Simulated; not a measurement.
# Lattice vibrations of Cr$_{2}$B$_{3}$ at Γ

All numbers below come from DFT PBE, scalar-relativistic, plane waves, PAW. Cutoff 420 eV, 14×14×14 k-points (Γ-centred), Fermi-Dirac smearing of 0.15 eV. No spin polarisation. Phonons by linear response, acoustic sum rule imposed.

Relaxed structure:
```
Cr B
1.0
     1.47105   -9.06457    0.00000
     1.47105    9.06457    0.00000
     0.00000    0.00000    2.94660
Cr B
4 6
Direct
  0.29708 0.70292 0.25000
  0.70292 0.29708 0.75000
  0.57187 0.42813 0.25000
  0.42813 0.57187 0.75000
  0.97634 0.02366 0.25000
  0.02366 0.97634 0.75000
  0.17244 0.82756 0.25000
  0.82756 0.17244 0.75000
  0.88109 0.11891 0.25000
  0.11891 0.88109 0.75000
```

It was relaxed at this level from a cell as deposited in COD. In a metal, frequencies depend on the k mesh and the smearing, soft modes most.

Optical modes at Γ:
| frequency (cm⁻¹) | degeneracy |
| --- | --- |
| 156 | 1 |
| 187 | 1 |
| 194 | 1 |
| 214 | 1 |
| 224 | 1 |
| 239 | 1 |
| 274 | 1 |
| 282 | 1 |
| 308 | 1 |
| 436 | 1 |
| 455 | 1 |
| 475 | 1 |
| 478 | 1 |
| 505 | 1 |
| 513 | 1 |
| 524 | 1 |
| 531 | 1 |
| 539 | 1 |
| 561 | 1 |
| 565 | 1 |
| 615 | 1 |
| 720 | 1 |
| 835 | 1 |
| 846 | 1 |
| 889 | 1 |
| 919 | 1 |
| 956 | 1 |

All 27 optical modes at Γ are real: no displacement of atoms at fixed cell lowers the energy to second order. Strains and modes at other wave vectors aren't tested by this run.

Cost: the PBE phonon run behind this took 6.8 min of wall time on 4 threads of AMD EPYC 9R45 (Zen 5), with a peak memory of 5.6 GiB. Launch command: `dft run input.yaml --threads 4 --pin off --max-ram 8192MiB --backend cpu --events-out ev --progress --plain --runs-dir out`. The host was shared, so the time is rough. The program was a development build.
